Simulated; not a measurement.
CaSnF6 (Fm-3m) from a database structure, relaxed with r2SCAN in a plane-wave code: the symmetry is Fm-3m (No. 225, cubic); conventional cell a = 8.427 Å, 18.70 Å³ an atom. Ca is surrounded by 6 F at 2.24 Å; Sn is surrounded by 6 F at 1.97 Å; F is surrounded by 1 Sn at 1.97 Å and 1 Ca at 2.24 Å. The primitive cell holds 8 atoms in 149.59 Å³. No magnetic order and no zero-point or thermal motion.

Computed values: Without spin-orbit coupling PBE's valence top is a threefold level at Γ and the gap is 5.799 eV; with it the level splits into four states above two, Δ₀ = 0.032 eV apart. HSE06 (4×4×4) gives a least gap of 8.09 eV, direct. In PBE's bands the lowest conduction level rises by 0.029 eV from Γ to the point 0.0746 1/Å along Γ–X; the direct gap at Γ is 5.80 eV. r2SCAN's ε∞ is 1.84.

(1) If the centre of gravity stays and the conduction band doesn't move, what gap follows with spin-orbit coupling?

(2) At what wavelength does absorption set in by HSE06, excitons left aside?

(3) Estimate the electron mass at Γ from the rise of PBE's conduction level.

(4) What refractive index and reflectivity at normal incidence follow, below the gap and above the phonons?

Answers

(1) The fourfold level rises by Δ₀/3 = 0.011 eV and the twofold one falls by 2Δ₀/3, so E_g ≈ 5.799 − 0.011 = 5.788 eV. The PBE+SOC run gives 5.792 eV, +0.003 eV from the estimate.

(2) λ = 1239.84 eV nm/E: 153 nm for the least gap. That lies in the ultraviolet, so by this gap the crystal is transparent to visible light.

(3) A parabola gives m*/mₑ = (ħ²/2mₑ) k²/ΔE = 3.810 × 0.0746²/0.029 = 0.731. The band flattens away from Γ; with E(1 + E/E_g) = ħ²k²/2m* the mass at the edge is 0.731/(1 + 0.029/5.80) = 0.728 (1/E_g is only a rough value for the bending). It is PBE's mass, and a gap that is too small makes it too light.

(4) n = √1.84 = 1.356; R = ((n − 1)/(n + 1))² = (0.356/2.356)² = 2.3 % a face.

Only the levels marked +SOC include spin-orbit coupling.

The meshes of the hybrids are coarse, so their gaps aren't converged to the digits shown.

For some runs the program warns that the potential is rough where the density is thin, which bears on empty states near the vacuum.

Cost: 6 timed runs behind this (inputs of 8 atoms) took 4 to 76 s of wall time each (median 24 s), on 4 threads of Arm Neoverse V1. Among them: PBE band structure, 4 s; PBE relaxation, 11 s; r2SCAN relaxation, 25 s; HSE06 single point, 76 s. Launch command: `dft run input.yaml --threads 4 --pin off --max-ram 5529MiB --backend cpu --events-out ev --progress --plain --runs-dir out`. The times give a sense of scale, and aren't a controlled comparison. The hosts were shared with other jobs. The program was a development build.
